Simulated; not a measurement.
This run on ErC2 needs a look.

File input.yaml:

```yaml
crystal:
  lattice:
    - [-1.812858, 1.812858, 3.074088]
    - [1.812858, -1.812858, 3.074088]
    - [1.812858, 1.812858, -3.074088]
  atoms:
    - { symbol: Er, position: [0.0, 0.0, 0.0], spin: 3.0 }
    - { symbol: C, position: [0.393853, 0.393853, 0.0] }
    - { symbol: C, position: [0.606147, 0.606147, 0.0] }
hamiltonian:
  xc: lda
  pseudopotentials: { kind: paw }
magnetization:
  spin_polarized: true
kpoints:
  mp_grid: { grid: [6, 6, 6] }
scf:
  occupations: { method: fermi_dirac, width: 0.05 }
  n_extra_bands: 7
  max_iter: 2
output:
  forces: true
  stress: true
  eigenvalues: true
  dos: { projected: true, de: 0.05, nscf_kmesh: { grid: [9, 9, 9] } }
```

Potentials or basis: built-in PAW.

The run is started by

```bash
$ dft run input.yaml --threads 2 --pin off --max-ram 5632MiB --backend cpu --events-out ev --progress --plain --runs-dir out
```

Output:

```text
Warning: where this run starts from atoms, the 4f shell of Er (site 0, from 0) starts with a moment of 2.52 μB, by Hund's first rule and in the place of the 3.00 μB that the deck gives it, the electrons of either spin spread evenly over its orbitals. The first iterations hold it so, then one of them chooses the order of the orbitals in the run's own bands; that SCF has its whole band count from the start. To start from spheres of the given moment, with no order chosen, type scf.initial_density.shell_occupations: []
Warning: RAYON_NUM_THREADS=2 ignored (pool sized by the plan → 2); use --threads N
Er: projections on atomic orbitals take those of the free atom [Kr 4d10] 4f12 5s2 5p6 5d0 6s2, of charge +0.00 (hamiltonian.pseudopotentials.projection_atoms); the dataset's partial waves leave at most 1.3e-4 of an orbital's norm unspanned inside its sphere
[... 27 lines left out ...]
spin=Collinear: Kerker preconditioning applied to the charge; magnetization (m = ρ↑ − ρ↓) channel mixes plain (no charge-response kernel on spin).
SCF iter   2: F=—  HF=-12349.301406 eV  |F-HF|=—  |Δ(HF+E_count)|=         —  Δρ=3.70e-2 (↑2.99e-2 ↓3.70e-2)  dr2=1.32e0  dr2_m=4.48e-2  M=2.530 μB ∫|m|=2.645 μB  β_m=0.30  ethr=3.10e-3  ⟨swp⟩=5.8  Hψ=10100  notcnv=0
Mixer restart at iter 2: flushing history
Error: did not converge after 2 iterations: dr2 = 1.32e0 (threshold 1.00e-7), under the density mixer `msr1`, which `scf.mixing.algorithm: auto` chose by the deck's other keys (type `scf.mixing.algorithm: msr1` to keep it); raise `scf.max_iter`, which need not help a stalled SCF, or adjust the mixing (`scf.mixing`) or, under a smearing, its width (`scf.occupations.width`, in either direction: another width is another result); this SCF holds its density and magnetisation to the symmetry operations that it keeps, and cannot end on a state that breaks one of them: if the state sought breaks one, re-run with `crystal.symmetry.detect: false`, without `crystal.symmetry.time_reversal: true`, on a non-collinear deck whose state breaks time reversal, with `crystal.symmetry.time_reversal: false` beside it (there exact exchange or a DFT+U term alone can polarise the run; a magnetic state wants starting moments), where the deck allows it (that run may end on another state, and need not converge either); the iterations of this SCF solved its open shells (`scf.mixing.spin_hold`): under `scf.lower_state_search: off` none does, but the run then seeks no lower state either and can end higher — the other mixer that `auto` picks from is left to try (`scf.mixing.algorithm: broyden`); it can need more iterations, either can converge an SCF that the other leaves open, and the two can end on different states; the input reference at `scf.mixing.algorithm` says more, and from which start to try it
```

Problem. How did it end, and where is the flaw?

Solution. The calculation stopped without meeting its thresholds. The input holds a flaw that was put in on purpose: too few SCF iterations.

Timing: the run behind this (3 atoms in its input, 2 SCF iterations) lasted 0.88 s of wall time on 2 threads of Intel Xeon 6975P-C (Granite Rapids), with a peak memory of 0.31 GiB. The host was shared with other jobs. The program was a development build.
